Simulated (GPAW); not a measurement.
Runs of GPAW 26.7.0 on SiC. It takes space group P6_3mc (No. 186, hexagonal). Conventional cell: a = 3.076 Å, b = 3.076 Å, c = 10.071 Å, α = 90.00°, β = 90.00°, γ = 120.00°. Si (site symmetry 3m) is surrounded by 4 C at 1.88 to 1.89 Å. Around Si (site symmetry 3m) lie 4 C at 1.88 to 1.89 Å. Around C (site symmetry 3m) lie 4 Si at 1.88 to 1.89 Å. Around C (site symmetry 3m) lie 4 Si at 1.88 to 1.89 Å. The cell is a database's computed one.

| task | level | potentials or basis | cell | cutoff (eV) | optimizer | fmax | max steps | band path | band points | gap on the mesh (eV) | pressure (GPa) | relaxed volume (Å³/atom) | largest force (eV/Å) |
| --- | --- | --- | --- | --- | --- | --- | --- | --- | --- | --- | --- | --- | --- |
| relaxation of cell and atoms | TASK | GPAW PAW data sets (gpaw-data 1.2.1), pw | relaxed | 800 | FIRE | 0.05 eV/Å | 40 | - | - | 2.96 | 0.2 | (a) | 0.01 |
| band structure | LDA | PAW data sets generated in the run's folder for this functional, pw | as given | 800 | - | - | - | GMKGALHA,LM,KH | 100 | 2.17 | (b) | - | 0.01 |
| relaxation of cell and atoms | r2SCAN+D4 | GPAW PAW data sets (gpaw-data 1.2.1), pw | relaxed | 800 | BFGS | 0.05 eV/Å | 40 | - | - | 2.63 | 0.1 | 10.31 | 0.01 |
| phonons | vdW-DF | GPAW PAW data sets (gpaw-data 1.2.1), pw | atoms relaxed | 680 | - | - | - | - | - | 2.48 | - | - | - |

Alike in all rows: no spin polarisation; k mesh 6 × 6 × 2; smearing fermi-dirac 0.05 eV; the mesh is coarse, so values aren't converged.

Task: Estimate the missing entries.

Result: (a) 10.71; (b) -2.7.

Caveats: the PAW data sets were made with another functional, which shifts forces and pressure a little (some runs); the real-space grid changes only in steps as the cell moves (some runs); the cutoff is short for stress and forces, so pressures can be off by a GPa or more (some runs); the LO-TO splitting is left out (some runs).

A k mesh can miss the band edges.

Not every run made on this cell is shown here.

Wall-clock times: r2SCAN+D4 cell relaxation (8 atoms), 86 s; LDA band structure (8 atoms), 4.7 min; vdW-DF phonon run, 17 min; TASK cell relaxation (8 atoms), 18 min. They ran on one thread of various Arm Neoverse and Intel Xeon processors. Each time covers all that its run computed. The hosts were shared with other jobs.
